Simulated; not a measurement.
**Two states of MnPtF₆**

```
CELL_PARAMETERS angstrom
2.56494 1.48088 4.78050
-2.56494 1.48088 4.78050
0.00000 -5.92348 9.56101
ATOMIC_POSITIONS crystal
F 0.23900 0.64900 0.43600
F 0.23900 0.64900 0.93600
F 0.87200 0.23900 0.32450
F 0.87200 0.23900 0.82450
F 0.64900 0.87200 0.11950
F 0.64900 0.87200 0.61950
F 0.76100 0.35100 0.06400
F 0.76100 0.35100 0.56400
F 0.12800 0.76100 0.17550
F 0.12800 0.76100 0.67550
F 0.35100 0.12800 0.38050
F 0.35100 0.12800 0.88050
Pt 0.00000 0.00000 0.00000
Pt 0.00000 0.00000 0.50000
Mn 0.50000 0.50000 0.25000
Mn 0.50000 0.50000 0.75000
```

The numbers come from plane-wave PAW DFT: PBE, with U_eff = 1.66 eV on Mn d (atomic projectors), 420 eV, 4×4×2 Γ-centred k points, fermi-dirac occupations (width 0.0718 eV). Nothing was relaxed.

State A: Mn15 up, Mn16 up (collinear spin). State B: Mn15 up, Mn16 down (collinear spin).

Q: Compare the two self-consistent states.

A: State B is lower by 2.3 meV an atom at zero smearing.

| state | free energy (meV/atom) | largest moment in a small sphere (μB) | net moment (μB/cell) | gap on mesh (eV) | pressure (GPa) | largest force (eV/Å) |
| --- | --- | --- | --- | --- | --- | --- |
| A | 2.3 | 4.09 | 10.00 | 1.87 | 10.9 | 1.17 |
| B | 0.0 | 4.08 | 0.00 | 2.04 | 10.8 | 1.21 |

Origin: a database entry at a rescaled volume. Caveats: no spin-orbit coupling, which can shift this gap by tenths of an eV; atoms or cell far from equilibrium.

Of two timed runs behind this (inputs of 16 atoms), the shorter took 44 s of wall time and the longer 2.7 min, on 2 threads (processor not recorded). The program was a development build.
